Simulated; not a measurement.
Na2CdCl4: which input changes reach the field gradients?

Cell: a Materials Project structure (computed, not necessarily an observed phase), taken as it stands.

```cif
data_Na2CdCl4
_symmetry_space_group_name_H-M 'Pbam'
_symmetry_Int_Tables_number 55
_cell_length_a 7.0048
_cell_length_b 11.9426
_cell_length_c 3.9302
_cell_angle_alpha 90.000
_cell_angle_beta 90.000
_cell_angle_gamma 90.000
loop_
_atom_site_label
_atom_site_type_symbol
_atom_site_symmetry_multiplicity
_atom_site_Wyckoff_symbol
_atom_site_fract_x
_atom_site_fract_y
_atom_site_fract_z
Na Na 4 h 0.0880 0.6835 0.5000
Cd Cd 2 a 0.5000 0.5000 0.0000
Cl7 Cl 4 h 0.7480 0.5438 0.5000
Cl9 Cl 4 g 0.1259 0.2044 0.0000
```

One atom of each set is listed.

Reference run. Level of theory: DFT, PBE, plane waves and PAW, scalar-relativistic, 420 eV cutoff, Γ-centred 4×3×7 k-points, Fermi–Dirac smearing 0.02 eV.

It gives V_zz (10²¹ V/m²) Cl7 -6.14 (η 0.25), Cd -3.70 (η 0.62), Na 0.41 (η 0.81), among others. Each of these runs changes the input as listed (caps on SCF iterations aside):

A. hamiltonian.xc: pbe → pbesol; kpoints.mp_grid.shift: not typed → [0.5, 0.5, 0.5]
B. kpoints.mp_grid.grid: [4, 3, 7] → [0, 3, 7]

Problem. Which of these changes matter for the gradients?

Solution. 

| run | Cl7 V_zz (η) | Cd V_zz (η) | Na V_zz (η) | largest change of a gradient tensor, all atoms | note |
| --- | --- | --- | --- | --- | --- |
| A | -6.24 (0.26) | -3.64 (0.63) | 0.38 (0.83) | 0.18 | converged; another functional |
| B | – | – | – | – | refused: invalid value for `kpoints.mp_grid.grid`: each dimension must be in 1..=255 |

Run A moves a gradient tensor by up to 0.18, on Cl9 (V_zz from 5.67 to 5.84); against its own size the tensor moves most on Na among sites above 0.3 (by 0.03, V_zz from 0.41 to 0.38). Run B holds a mesh with a zero.

Run A changes hamiltonian.xc, kpoints.mp_grid.shift together, so the table can't tell their shares apart.

On the reference run: Without spin–orbit coupling (the program notes it for Cd) the gradients can shift by some per cent, and by up to a factor of two, as the program warns.
